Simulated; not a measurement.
The system is CdAu.

```
Au Cd
1.0
     3.32000    0.00000    0.00000
     0.00000    3.32000    0.00000
     0.00000    0.00000    3.32000
Au Cd
1 1
Cartesian
  0.0000 0.0000 0.0000
  1.6600 1.6600 1.6600
```

Program: an electronic-structure code. Alike in all runs: task band structure; potentials or basis built-in PAW; no spin polarisation; cell as given; k mesh 5 × 5 × 5; smearing fermi-dirac 0.05 eV; the mesh is coarse, so values aren't converged.

Q: Order these runs on this cell by their pressure, lowest first.
A. level r2SCAN; cutoff (eV) 500
B. level PBEsol; cutoff (eV) 420
C. level LDA; cutoff (eV) 420

A: C (-4.1 GPa), B (0.0 GPa), A (3.6 GPa).

Caveats: all runs use coarse meshes; the PAW data sets come from PBE, with cores solved anew for the run's functional, which leaves a small shift of forces and pressure.

Cost: 3 timed runs behind this (inputs of 2 atoms) took 0.83 to 1.8 s of wall time each, on 2 threads of Intel Xeon 6975P-C (Granite Rapids). The hosts were shared, so the times are rough. The program was a development build.
